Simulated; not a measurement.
Working through a single point from an input typed as a dict of ScHO2, space group P1

Program: the DFT code, driven from Python.

The cells in order, each with its output:

**Cell 1**
```python
import dft
import numpy as np
```

**Cell 2**
```python
settings = {
    "crystal": {
        "lattice": [
            [3.401908, 0.0, 0.0],
            [0.602756, 3.81033, 0.0],
            [1.044105, 0.343447, 7.087187],
        ],
        "atoms": [
            {"symbol": "Sc", "position": [0.588821, 0.187845, 0.683564]},
            {"symbol": "Sc", "position": [0.434555, 0.806805, 0.306368]},
            {"symbol": "H", "position": [0.028571, 0.472481, 0.486934]},
            {"symbol": "H", "position": [0.019917, 0.030807, 0.975627]},
            {"symbol": "O", "position": [0.284459, 0.292035, 0.431243]},
            {"symbol": "O", "position": [0.705774, 0.704919, 0.572297]},
            {"symbol": "O", "position": [0.058602, 0.159344, 0.841156]},
            {"symbol": "O", "position": [0.957556, 0.847857, 0.163324]},
        ],
    },
    "kpoints": {"mp_grid": {"kspacing": 0.4}},
    "hamiltonian": {"xc": "pbesol"},
    "scf": {"occupations": {"method": "fixed"}},
    "output": {"forces": True},
}
```

**Cell 3**
```python
planned = dft.Session.from_dict(settings).plan(threads=1, pin="off")
res = planned.execute()
report = res.report
```
Output:
```text
DeckWarning: basis.ecutwfc = 420 eV, auto-derived from the records' recommended cutoffs: set by Sc (normal level)
```

**Cell 4**
```python
report["n_electrons"]
```
Output:
```text
48.0
```

**Cell 5**
```python
report["free_energy_ev"]
```
Output:
```text
-6506.973399081918
```

**Cell 6**
```python
{key: value for key, value in report.items() if isinstance(value, (int, float)) and "ev" in key}
```
Output:
```text
{'n_hpsi_unsolved_levels': 312,
 'gap_by_band_count_ev': 4.561408239089837,
 'fermi_energy_ev': 4.3453409074544185,
 'harris_foulkes_ev': -6506.973399081051,
 'scf_correction_max_component_ev_ang': 0.000765860982572449,
 'free_energy_ev': -6506.973399081918,
 'internal_energy_ev': -6506.973399081918,
 'lagrangian_ev': -6506.973399081918,
 'energy_sigma0_ev': -6506.973399081918,
 'lagrangian_sigma0_ev': -6506.973399081918,
 'entropy_ts_ev': 0.0}
```

**Cell 7**
```python
energy = report["free_energy_ev"]
print("ScHO2: {:.6f} eV = {:.6f} Ry = {:.6f} Ha".format(energy, energy / 13.605693, energy / 27.211386))
print("Fermi level {:.4f} eV, {} k-points, {} symmetry operations".format(report["fermi_energy_ev"], report["n_kpoints"], report["n_symmetry_ops"]))
```
Output:
```text
ScHO2: -6506.973399 eV = -478.253728 Ry = -239.126864 Ha
Fermi level 4.3453 eV, 38 k-points, 1 symmetry operations
```

**Cell 8**
```python
# forces in eV per angstrom
forces = np.array(report["forces_ev_ang"])
norms = np.linalg.norm(forces, axis=1)
print("largest force {:.4f} eV/A on atom {}".format(norms.max(), norms.argmax()))
print(np.array2string(forces, precision=4, suppress_small=True))
```
Output:
```text
largest force 0.4746 eV/A on atom 6
[[-0.081  -0.0742 -0.067 ]
 [ 0.0645  0.0875  0.0412]
 [-0.0707  0.0559  0.0052]
 [-0.0238 -0.1272  0.2313]
 [ 0.1686 -0.0969 -0.0075]
 [-0.1041  0.0343  0.0005]
 [ 0.0058  0.0466 -0.4722]
 [ 0.0406  0.074   0.2685]]
```

Reading the output:
- Absolute energies stand on the zero of these potentials, so only differences at equal settings mean something. A total without «per atom» is that of the cell as typed.
- Spin is left out of this run.
- Along an axis with an odd division the mesh misses the point at one half; a gap read on a finite mesh is an upper bound on this functional's gap.
- Semilocal gaps usually lie well under measured ones.
- The Fermi level of a run with fixed occupations marks the highest occupied state on its mesh, not mid-gap.
- An absolute Fermi energy rests on an arbitrary zero of the periodic potential and has no direct meaning.
- This cell is a computed structure, which may not be the phase found in nature.
- Levels are Kohn-Sham eigenvalues on this mesh.
- Warnings are shown shortened and without file and line.
- The whole script took 5.6 s on 1 thread of Intel(R) Xeon(R) 6975P-C (Granite Rapids) (shared host), peak memory 0.43 GiB.

(Lines on the test bed's own set-up are left out of the output.)
